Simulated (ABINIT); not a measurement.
A run of ABINIT 10.8.3 (patched build) is set up as follows.

run.abi

```
# Datasets
ndtset 3

# Pseudopotentials
pp_dirpath "./"
pseudos "Gd.upf, P.upf"

# Structure
acell 3*1.0 Angstrom
rprim
     0.0000000000     2.8699375197     2.8699375197
     2.8699375197     0.0000000000     2.8699375197
     2.8699375197     2.8699375197     0.0000000000
ntypat 2
znucl 64 15
natom 2
typat 1 2
xred
            0.0            0.0            0.0
            1/2            1/2            1/2

# Plane-wave basis
ecut 22.0

# k points
ngkpt 6 6 6
nshiftk 4
shiftk
     0.5000000000     0.5000000000     0.5000000000
     0.5000000000     0.0000000000     0.0000000000
     0.0000000000     0.5000000000     0.0000000000
     0.0000000000     0.0000000000     0.5000000000
istwfk *1

# Exchange and correlation
ixc 11

# Bands and occupations
occopt 3
tsmear 0.05 eV

# Spin
nsppol 2
spinat
     0.0000000000     0.0000000000     7.0000000000
     0.0000000000     0.0000000000     0.0000000000

# SCF cycle
nstep 80

# Output
iomode 3
prteig 0
prtebands 0

# Dataset 1: ground state
nband1 17
tolvrs1 1.0e-12
prtden1 1
prtwf1 0
kptopt1 1

# Dataset 2: empty bands at fixed density
iscf2 -3
getden2 1
nband2 20
nbdbuf2 4
tolwfr2 1.0e-12
nstep2 120
prtden2 0
kptopt2 1

# Dataset 3: wave functions and velocity matrix elements in the full zone
optdriver3 8
wfk_task3 "wfk_optics_fullbz"
getwfk3 2
nband3 16
kptopt3 1
prtevk3 1
inclvkb3 2
```

The input optic.abi:

```
&FILES
 ddkfile_1 = 'runo_DS3_1_EVK.nc',
 ddkfile_2 = 'runo_DS3_2_EVK.nc',
 ddkfile_3 = 'runo_DS3_3_EVK.nc',
 wfkfile = 'runo_DS3_WFK.nc'
/
&PARAMETERS
 broadening = 0.001837,
 domega = 0.002,
 maxomega = 0.8,
 scissor = 0.000000,
 tolerance = 0.002
/
&COMPUTATIONS
 num_lin_comp = 1,
 lin_comp = 11,
 num_nonlin_comp = 0
/
```

Potentials or basis: PseudoDojo NC SR PBE v0.4 lanthanides 3+ (4f in core; v0.4.1 standard for the other elements).

Launch:

```bash
$ abinit run.abi > log 2>&1
$ optic optic.abi > optic.log 2>&1
```

(1) Predict the pressure.

(2) What does it give for the net moment?

## Answers

(1) -0.8 GPa.

(2) 0.00 μB per cell.

Caveat: the cutoff is short for stress, so the pressure is rough.

The ABINIT run behind this (2 atoms in its input) took 4 min of wall time on one thread of Arm Neoverse V1. The host was shared, so the time is rough.
